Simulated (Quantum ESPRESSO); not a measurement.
## PdPt: single point with PBEsol

The system is PdPt.

```xyz
2
Lattice="1.3834 0.7987 4.5604 -1.3834 0.7987 4.5604 0.0000 -1.5974 4.5604" Properties=species:S:1:pos:R:3 pbc="T T T"
Pt    0.0000    0.0000    6.8406
Pd    0.0000    0.0000    0.0000
```

The cell comes from a database or a generator and needn't be the stable form of this composition.

```json
{
 "Program": "Quantum ESPRESSO 7.5",
 "Task": "single point",
 "Functional": "PBEsol",
 "Potentials or basis": "GBRV 1.5 PBEsol",
 "Cutoff": "612 eV",
 "Density cutoff": "4898 eV",
 "k mesh": "11 × 11 × 11",
 "Occupations": "fermi-dirac, width 0.05 eV",
 "Spin": "no spin polarisation",
 "Mixing beta": "0.5",
 "Most SCF iterations": "120",
 "SCF threshold": "4e-10 Ry"
}
```

```json
{
 "Pressure": "-6.0 GPa",
 "Band gap on the k mesh": "none (metal or under the smearing width)"
}
```

Stress tensor (GPa, compression positive):
```
-5.56  0.00  0.00
 0.00 -5.56  0.00
 0.00  0.00 -6.97
```

Levels at points of the mesh, in eV from the Fermi level:
```tsv
k point	band 12	band 13	band 14	band 15	band 16	band 17	band 18	band 19	band 20	band 21
(0.00, 0.00, 0.00)	-2.98	-2.98	-1.35	-1.35	0.03	0.03	0.18	6.43	15.19	16.47
```

Wall time 37 s on 2 MPI ranks on Intel(R) Xeon(R) 6975P-C (Granite Rapids), on a shared host, peak memory 0.24 GiB a rank.

Spin-orbit coupling is left out, which matters for the levels of Pt.
